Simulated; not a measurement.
## Ti2C: a faulty run and its cure

Intended: Ti2C, PBE, plane waves and PAW. The input:

```yaml
crystal:
  lattice:
    - [1.540698181, 0.8895225095, 4.8137698526]
    - [-1.540698181, 0.8895225095, 4.8137698526]
    - [0.0, -1.779045019, 4.8137698526]
  atoms:
    - { symbol: Ti, position: [0.24549783, 0.24549783, 0.24549783] }
    - { symbol: Ti, position: [0.75450217, 0.75450217, 0.75450217] }
    - { symbol: C, position: [0.5, 0.5, 0.5] }
basis:
  ecutwfc: 420
kpoints:
  mp_grid: { grid: [18, 18, 18] }
hamiltonian:
  xc: pbe
scf:
  occupations: { method: gaussian, width: 0.1 }
  max_iter: 12
  convergence: { dr2_threshold: "1e-19 eV" }
output:
  forces: true
  stress: true
  eigenvalues: true
```

Command:

```bash
dft run input.yaml --threads 1 --pin off --max-ram 2560MiB --backend cpu --events-out ev --progress --plain --runs-dir out
```

The program printed (HF is the Harris–Foulkes energy, dr2 the density residual in eV):

```text
basis.fft_grid_basis auto: the FFT boxes are laid along the combinations [[1, 0, -1], [0, 1, -1], [0, 0, 1]] of the cell's own vectors, 3.081, 3.081 and 5.132 Å long. The dense box has 24×24×36 points. Along the cell's own vectors, as sized, it would have 36×36×36, 2.25 times as many. Of the 12 symmetry operations that the crystal satisfies within crystal.symmetry.tolerance (time reversal apart …
Pseudopotential: Ti, paw, valence charge 12, recommended cutoff 420 eV (normal)
Pseudopotential: C, paw, valence charge 4, recommended cutoff 420 eV (normal)
Crystal: 3 atoms, lattice volume = 39.583 Å³
Basis set: ecut = 420 eV, 785 PW (Γ), FFT grids on a1−a3, a2−a3, a3, exchange–correlation on 48×48×72 points (8 copies of the dense FFT grid, shifted against one another)
Bands: 18, of which v1, the nominal top of the filled ones, is band 14 counted from 1 (13 counted from 0)
Symmetry: 12 space group operations
Space group: R-3m (ITA 166), of the structure as read, at distance tolerance 3.4e-5 Å
k-points: 580 of 5832
Initial density: superposition of atomic densities, corrected by the library's trained network
SCF iter   1: HF=-5252.245020 eV  Δρ=7.46e-3  dr2=3.01e-2
SCF iter   2: HF=-5252.239663 eV  Δρ=3.96e-3  dr2=1.07e-2
SCF iter   3: HF=-5252.237404 eV  Δρ=8.45e-4  dr2=6.81e-4
SCF iter   4: HF=-5252.237266 eV  Δρ=2.68e-4  dr2=3.71e-5
   ...
SCF iter  10: HF=-5252.237267 eV  Δρ=5.50e-8  dr2=1.05e-12
SCF iter  11: HF=-5252.237267 eV  Δρ=1.06e-8  dr2=3.99e-14
SCF iter  12: HF=-5252.237267 eV  Δρ=2.36e-9  dr2=1.79e-15
Error: did not converge after 12 iterations: dr2 = 1.79e-15 (threshold 1.00e-19), under the density mixer `msr1`, which `scf.mixing.algorithm: auto` chose by the deck's other keys (type `scf.mixing.algorithm: msr1` to keep it); raise `scf.max_iter`, which need not help a stalled SCF …
```

**Question.** What is the cause?
A. An SCF threshold too tight for the iterations allowed
B. One k-point for a metal
C. A cutoff far under the potentials' need
D. Lattice vectors in bohr read as angstrom
E. No empty bands beside a smearing

**Answer.** A. The residual can't fall so far within the iterations allowed. The cure is the default threshold.

The change to the input:

```diff
 scf:
-  max_iter: 12
-  convergence: { dr2_threshold: "1e-19 eV" }
```

With the mended input the run converges and gives a pressure of 0.55 GPa, a largest force of 0.003 eV/Å.

Time of the mended run: 27 s on 1 thread of Arm Neoverse V1 (shared host), peak memory 0.57 GiB.